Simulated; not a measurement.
**Debugging a calculation of TiCo2**

The input below was meant for crystalline TiCo2, with r2SCAN, plane waves and PAW.

```yaml
crystal:
  lattice:
    - [0.0, 3.352, 3.352]
    - [3.352, 0.0, 3.352]
    - [3.352, 3.352, 0.0]
  atoms:
    - { symbol: Ti, position: [0.5, 0.5, 0.5], spin: -0.73 }
    - { symbol: Ti, position: [0.75, 0.75, 0.75], spin: -0.73 }
    - { symbol: Co, position: [0.125, 0.125, 0.125], spin: 1.71 }
    - { symbol: Co, position: [0.625, 0.125, 0.125], spin: 1.71 }
    - { symbol: Co, position: [0.125, 0.125, 0.625], spin: 1.71 }
    - { symbol: Co, position: [0.125, 0.625, 0.125], spin: 1.71 }
basis:
  ecutwfc: 500
kpoints:
  mp_grid: { grid: [10, 10, 10] }
hamiltonian:
  xc: gga
scf:
  occupations: { method: gaussian, width: 0.1 }
output:
  forces: true
  stress: true
  eigenvalues: true
  populations: true
magnetization:
  spin_polarized: true
```

Command:

```bash
dft run input.yaml --threads 1 --pin off --max-ram 2560MiB --backend cpu --events-out ev --progress --plain --runs-dir out
```

The program printed:

```text
Error: YAML parse error: error: line 18 column 7: hamiltonian.xc: unknown variant `gga`, expected one of `lda`, `lda-pw`, `pw92`, `pbe`, `pbesol`, `rpbe`, `revpbe`, `blyp`, `pbe0`, `revpbe0`, `b3lyp`, `b3lyp5`, `hse06`, `wpbeh`, `hiss`, `lc_wpbe`, `cam_b3lyp`, `hf`, `r2scan`, `r2scanh`, `r2scan0`, `r2scan50`
  --> <input>:18:7
   |
16 |   mp_grid: { grid: [10, 10, 10] }
17 | hamiltonian:
18 |   xc: gga
   |       ^ hamiltonian.xc: unknown variant `gga`, expected one of `lda`, `lda-pw`, `pw92`, `pbe`, `pbesol`, `rpbe`, `revpbe`, `blyp`, `pbe0`, `revpbe0`, `b3lyp`, `b3lyp5`, `hse06`, `wpbeh`, `hiss`, `lc_wpbe`, `cam_b3lyp`, `hf`, `r2scan`, `r2scanh`, `r2scan0`, `r2scan50`
19 | scf:
20 |   occupations: { method: gaussian, width: 0.1 }
   |
```

Task: What is wrong, and how is it cured?

Result: The fault is a functional's name that the program doesn't know. The name isn't in the program's list. The cure is a listed name.

The change to the input (which also takes the starting moments of the reference run):

```diff
 crystal:
   atoms:
-    - { symbol: Ti, position: [0.5, 0.5, 0.5], spin: -0.73 }
-    - { symbol: Ti, position: [0.75, 0.75, 0.75], spin: -0.73 }
-    - { symbol: Co, position: [0.125, 0.125, 0.125], spin: 1.71 }
-    - { symbol: Co, position: [0.625, 0.125, 0.125], spin: 1.71 }
-    - { symbol: Co, position: [0.125, 0.125, 0.625], spin: 1.71 }
-    - { symbol: Co, position: [0.125, 0.625, 0.125], spin: 1.71 }
+    - { symbol: Ti, position: [0.5, 0.5, 0.5], spin: -0.75 }
+    - { symbol: Ti, position: [0.75, 0.75, 0.75], spin: -0.75 }
+    - { symbol: Co, position: [0.125, 0.125, 0.125], spin: 1.7 }
+    - { symbol: Co, position: [0.625, 0.125, 0.125], spin: 1.7 }
+    - { symbol: Co, position: [0.125, 0.125, 0.625], spin: 1.7 }
+    - { symbol: Co, position: [0.125, 0.625, 0.125], spin: 1.7 }
 hamiltonian:
-  xc: gga
+  xc: r2scan
```

The mended run converges, with a pressure of -1.32 GPa, site moments (μB) Ti -0.67 (×2), Co +1.55 (×4).

The mended run took 2.2 min on 1 thread of Intel(R) Xeon(R) Processor @ 2.70GHz, on a shared host, peak memory 0.88 GiB.